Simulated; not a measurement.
**Ta2Si: convergence and cost**

An exercise on one series of results from a longer session: the logs are not shown, and one member is left open.

Program: an electronic-structure code. Level of theory: DFT PBE, scalar-relativistic, plane waves, PAW for the base; runs at other levels say so in their headings and inputs. These are calculated values, not measurements.

### The structure to begin with

It takes space group I4/mcm (No. 140, tetragonal). Conventional cell: a = 6.176 Å, b = 6.176 Å, c = 5.047 Å, α = 90.00°, β = 90.00°, γ = 90.00°. Around Ta (site symmetry m2m) lie 4 Si at 2.63 Å and 3 Ta at 2.86 to 2.94 Å. Si (site symmetry 422) is surrounded by 2 Si at 2.52 Å and 8 Ta at 2.63 Å.

Coordinates:

```cif
data_structure
_symmetry_space_group_name_H-M 'I4/mcm'
_symmetry_Int_Tables_number 140
_cell_length_a 6.1755
_cell_length_b 6.1755
_cell_length_c 5.0473
_cell_angle_alpha 90.000
_cell_angle_beta 90.000
_cell_angle_gamma 90.000
_cell_volume 192.49
loop_
_atom_site_label
_atom_site_type_symbol
_atom_site_symmetry_multiplicity
_atom_site_Wyckoff_symbol
_atom_site_fract_x
_atom_site_fract_y
_atom_site_fract_z
_atom_site_occupancy
Ta1 Ta 8 h 0.33641 0.16359 0.50000 1
Si1 Si 4 a 0.00000 0.00000 0.25000 1
```

Source of the structure: the Materials Project (structure only). It is taken as it stands there.

The first run:

input.yaml

```yaml
crystal:
  lattice:
    - [-3.0877629443, 3.0877629443, 2.5236412193]
    - [3.0877629443, -3.0877629443, 2.5236412193]
    - [3.0877629443, 3.0877629443, -2.5236412193]
  atoms:
    - { symbol: Ta, position: [0.66359321, 0.83640679, 0.5] }
    - { symbol: Ta, position: [0.83640679, 0.33640679, 0.17281358] }
    - { symbol: Ta, position: [0.33640679, 0.16359321, 0.5] }
    - { symbol: Ta, position: [0.16359321, 0.66359321, 0.82718642] }
    - { symbol: Si, position: [0.25, 0.25, 0.0] }
    - { symbol: Si, position: [0.75, 0.75, 0.0] }
basis:
  ecutwfc: 420
kpoints:
  mp_grid: { grid: [6, 6, 6] }
hamiltonian:
  xc: pbe
scf:
  occupations: { method: gaussian, width: 0.1 }
output:
  forces: true
  stress: true
  eigenvalues: true
```

The run is started by

```bash
> dft run input.yaml --threads 1 --pin off --max-ram 2560MiB --backend cpu --events-out ev --progress --plain --runs-dir out
```

Steps of the session up to this table: Probe: one point at the start; The base run, for reference; Functional: LDA; Functional: PBEsol; Functional set to r2SCAN.

One of the session's tables, all rows but one given; the rest of the session is left out.

It belongs to the step «The sweep of the functional side by side». 

| functional | largest force (eV/Å) |
| --- | --- |
| PBE | 0.073 |
| LDA | 0.037 |
| PBEsol | ? |
| r2SCAN | 0.000 |

Estimate the missing values for PBEsol.

The run gave: largest force (eV/Å): 0.060. In the column «largest force (eV/Å)» it lies between LDA (0.037) and PBE (0.073).

Wall-clock times with 6 atoms in the input, where recorded: PBEsol single point, 7.9 s; LDA single point, 8.1 s; r2SCAN single point, 16 s; PBE single point (2 runs), 11 to 44 s each; PBE single point with spin-orbit coupling, 62 s. They ran on one thread of Arm Neoverse N1 or Intel Xeon 6975P-C (Granite Rapids). Each time covers all that its run computed. The hosts were shared, so the times are rough. The program was a development build.
